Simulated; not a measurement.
## RbAlH8N4 — ⁸⁷Rb NMR of the central transition

Cell: a Materials Project structure (computed, not necessarily an observed phase).

```cif
data_RbAlH8N4
_symmetry_space_group_name_H-M 'P4/n:1'
_symmetry_Int_Tables_number 85
_cell_length_a 7.9792
_cell_length_b 7.9792
_cell_length_c 5.1341
_cell_angle_alpha 90.000
_cell_angle_beta 90.000
_cell_angle_gamma 90.000
loop_
_atom_site_label
_atom_site_type_symbol
_atom_site_symmetry_multiplicity
_atom_site_Wyckoff_symbol
_atom_site_fract_x
_atom_site_fract_y
_atom_site_fract_z
Rb Rb 2 c 0.0000 0.5000 0.6240
Al Al 2 a 0.5000 0.5000 0.0000
H5 H 8 g 0.2144 0.5267 0.1406
H6 H 8 g 0.4597 0.3299 0.6045
N N 8 g 0.4721 0.6837 0.7731
```

One atom of each set is listed.

Computed with an electronic-structure code: DFT, PBE, plane waves and PAW, scalar-relativistic, 420 eV cutoff, Γ-centred 4×4×6 k-points, Fermi–Dirac smearing 0.02 eV.

⁸⁷Rb has I = 3/2 and Q = 133.5 mb (Pyykkö 2018); at 18.8 T its Larmor frequency is ν₀ = 262.9 MHz. Only the quadrupole interaction is simulated: positions count from each site's isotropic chemical shift, and J coupling is left out, as are shift anisotropy and dipolar coupling, which fast spinning averages.

**Question.** Simulate the second-order pattern (fast magic-angle spinning, Gaussian broadening 0.3 kHz) of site Rb (4 N at 3.25 Å).

**Answer.** The calculation gives C_Q = 7.19 MHz and η = 0.00, so ν_Q = 3.59 MHz and the centre of gravity lies at -18.7 ppm (-4.92 kHz).

```json
{"offset (kHz)": "-12.72", "height": "0"}
{"offset (kHz)": "-12.21", "height": "4"}
{"offset (kHz)": "-11.71", "height": "6"}
{"offset (kHz)": "-11.21", "height": "6"}
{"offset (kHz)": "-10.71", "height": "6"}
{"offset (kHz)": "-10.21", "height": "7"}
{"offset (kHz)": "-9.71", "height": "7"}
{"offset (kHz)": "-9.20", "height": "7"}
{"offset (kHz)": "-8.70", "height": "8"}
{"offset (kHz)": "-8.20", "height": "8"}
{"offset (kHz)": "-7.70", "height": "82"}
{"offset (kHz)": "-7.20", "height": "73"}
{"offset (kHz)": "-6.70", "height": "53"}
{"offset (kHz)": "-6.19", "height": "47"}
{"offset (kHz)": "-5.69", "height": "44"}
{"offset (kHz)": "-5.19", "height": "43"}
{"offset (kHz)": "-4.69", "height": "43"}
{"offset (kHz)": "-4.19", "height": "45"}
{"offset (kHz)": "-3.68", "height": "48"}
{"offset (kHz)": "-3.18", "height": "53"}
{"offset (kHz)": "-2.68", "height": "64"}
{"offset (kHz)": "-2.18", "height": "100"}
{"offset (kHz)": "-1.68", "height": "88"}
{"offset (kHz)": "-1.18", "height": "0"}
```

An axis of threefold or higher order runs through Rb, so V_zz lies along it and η is zero.

Without spin–orbit coupling (the program notes it for Rb) the gradients can shift by some per cent, and by up to a factor of two, as the program warns.

Time and hardware: a run of the calculation behind this (28 atoms in its input) took 28 s of wall time on one thread of Intel Xeon 6975P-C (Granite Rapids). The command was `dft run input.yaml --threads 1 --pin off --max-ram 2560MiB --backend cpu --events-out ev --progress --plain --runs-dir out`. The host was shared, so the time is rough. The program was a development build.
